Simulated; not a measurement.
Computed with an electronic-structure code, DFT PBE, scalar-relativistic, plane waves, PAW. Settings: cutoff 420 eV, Γ-centred meshes spaced at most about 0.3 Å⁻¹, and about 0.25 Å⁻¹ or finer for metals (2π included), Gaussian smearing. No spin polarisation.

These are static total energies at zero pressure.

Question: Which of these relaxed structures of Ta3Ge is the lowest in energy?
A.

```
CELL_PARAMETERS angstrom
3.42210 0.00000 0.00000
0.00000 3.42210 0.00000
0.00000 0.00000 5.95289
ATOMIC_POSITIONS crystal
Ta 0.00000 0.00000 0.00000
Ta 0.50000 0.50000 0.26064
Ta 0.50000 0.50000 0.73936
Ge 0.00000 0.00000 0.50000
```

B.

```
CELL_PARAMETERS angstrom
4.37506 0.00000 0.00000
0.00000 4.37506 0.00000
0.00000 0.00000 3.62277
ATOMIC_POSITIONS crystal
Ta 0.00000 0.50000 0.50000
Ta 0.50000 0.00000 0.50000
Ta 0.50000 0.50000 0.00000
Ge 0.00000 0.00000 0.00000
```

C.

```
CELL_PARAMETERS angstrom
4.11069 0.00000 0.00000
0.00000 4.11069 0.00000
0.00000 0.00000 4.11069
ATOMIC_POSITIONS crystal
Ta 0.50000 0.00000 0.50000
Ta 0.00000 0.50000 0.50000
Ta 0.50000 0.50000 0.00000
Ge 0.00000 0.00000 0.00000
```

Answer: A. The next of these, B, lies 78 meV/atom higher. Forms: A P4/mmm; B P4/mmm; C Cu3Au (L1_2) type, Pm-3m. Counting Ta atoms around Ge (those within 1.25 times the shortest such distance or 1.15 times the sum of covalent radii): A has Ge 10; B has Ge 12; C has Ge 12. All come from invented guesses. Shaken at random and relaxed again, A came back. The lowest form computed isn't among them: it has space group P4_2/n (No. 86), 17.5 Å³/atom, is reached from a Materials Project cell and lies 104 meV/atom below the best shown.

The k mesh leaves some 4 meV/atom of noise in the energy of each metallic cell. Spin–orbit coupling, which can matter for Ta, is left out. Cells without such a test can be saddle points. Some candidate types were left out of the draw beforehand, so a known form may be missing.
